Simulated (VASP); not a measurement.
Here is a VASP 6.6.1 calculation.

File INCAR:

```
PREC = Accurate
ENCUT = 520
EDIFF = 1E-7
ISMEAR = 0
SIGMA = 0.02
LREAL = False
LASPH = True
NELM = 100
ALGO = Normal
ISIF = 2
LWAVE = False
LCHARG = False
LOPTICS = True
NBANDS = 64
NEDOS = 2000
CSHIFT = 0.1
```

Contents of KPOINTS:

```
Automatic mesh
0
Gamma
  7 7 7
```

File POSCAR:

```
WO3
1.0
    3.8062047500      0.0000000000      0.0000000000
    0.0000000000      3.8062047500      0.0000000000
    0.0000000000      0.0000000000      3.8062047500
W O
1 3
Direct
    0.0000000000      0.0000000000      0.0000000000
    0.5000000000      0.0000000000      0.0000000000
    0.0000000000      0.5000000000      0.0000000000
    0.0000000000      0.0000000000      0.5000000000
```

Potentials or basis: VASP PAW LDA potentials, release 64 (W_sv, O).

The run is started by

```sh
$ cat potpaw_LDA.64/W_sv/POTCAR potpaw_LDA.64/O/POTCAR > POTCAR
$ mpirun -np 1 vasp_std > vasp.out
```

Estimate the band gap on the k mesh.

0.56 eV, indirect (least direct gap 1.57 eV).

Predict the pressure.

-3.3 GPa.

Dielectric function (mean over the directions given):
```tsv
energy (eV)	real part	imaginary part
0.30	11.17	0.11
0.97	13.38	0.73
1.64	9.33	29.30
2.32	7.85	2.33
2.99	8.77	16.84
3.66	1.49	2.67
4.34	4.05	10.90
5.01	1.25	7.15
5.68	-1.60	2.03
6.36	0.60	0.81
7.03	1.31	0.70
7.70	3.09	2.75
8.37	2.14	2.07
9.05	-0.13	5.20
9.72	0.32	3.01
10.47	1.44	1.93
11.14	0.39	3.63
11.81	-0.02	1.49
12.49	0.59	1.16
13.16	0.64	1.67
13.83	0.50	1.44
14.50	0.55	1.18
15.18	0.66	1.43
15.85	0.51	1.16
16.52	0.83	1.07
17.20	1.46	0.91
17.87	0.96	1.79
18.54	0.62	1.62
19.22	0.49	1.28
19.96	0.40	1.47
```

Caveat: spectra need much finer meshes, so this one isn't converged; independent-particle spectra lack excitons; spin-orbit coupling is left out, which moves the levels of the heavy elements; an odd mesh through Γ misses points on the zone boundary, where band edges often lie.

Timing: the VASP run behind this (4 atoms in its input) took 70 s (wall time) on one MPI rank of Intel Xeon Platinum 8375C (Ice Lake). The host was shared with other jobs, which can slow a run.
